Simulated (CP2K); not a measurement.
Crystal: SnS2 (Berndtite-2T).

```
Sn S
1.0
     3.63900    0.00000    0.00000
    -1.81950    3.15147    0.00000
     0.00000    0.00000    5.86800
Sn S
1 2
Cartesian
  0.0000 0.0000 0.0000
  1.8195 1.0505 4.4010
  0.0000 2.1010 1.4670
```

Program: CP2K 2026.2. Alike in all runs: task band structure; no spin polarisation; cell as given; k mesh 8 × 8 × 5.

Task: Order these runs on this cell by their pressure, lowest first.
A. level PBEsol; potentials or basis POTENTIAL_UZH Sn GTH-PBE-q4, S GTH-PBE-q6; TZVP-MOLOPT-PBE-GTH basis; smearing fermi-dirac 0.05 eV; EPS_DEFAULT 1.0E-10; NGRIDS 4; points a segment of the path (NPOINTS) 10; bands added on the path 6; CUTOFF of the grids 450 Ry
B. level r2SCAN; potentials or basis POTENTIAL_UZH Sn GTH-SCAN-q4, S GTH-SCAN-q6; TZVP-MOLOPT-SCAN-GTH basis; smearing fermi-dirac 0.1 eV; EPS_DEFAULT 1.0E-9; NGRIDS 5; points a segment of the path (NPOINTS) 10; bands added on the path 4; CUTOFF of the grids 675 Ry
C. level LDA; potentials or basis GTH_POTENTIALS Sn GTH-PADE-q4, S GTH-PADE-q6; TZVP-MOLOPT-PBE-GTH basis; smearing fermi-dirac 0.05 eV; EPS_DEFAULT 1.0E-9; NGRIDS 4; points a segment of the path (NPOINTS) 6; bands added on the path 4; CUTOFF of the grids 450 Ry

Result: B (-2.9 GPa), C (-1.1 GPa), A (4.5 GPa).

Caveats: the basis of atomic orbitals isn't converged, which shifts pressures, moduli and gaps; the potentials were made for another functional, which shifts forces and pressure (some runs); this functional lacks dispersion, which binds the layers, so the pressure and a relaxed spacing across them are unreliable (some runs).

Runs at the PBE level aren't shown here.

Wall time of the runs with 3 atoms in the input: LDA band structure, 10 s; PBEsol band structure, 12 s; r2SCAN band structure, 24 s. They ran on 2 threads of Arm Neoverse V1. Launch command: `OMP_NUM_THREADS=2 cp2k.psmp -i sns2_bands.inp -o sns2_bands.out`. Each time covers all that its run computed. The hosts were shared, so the times are rough.
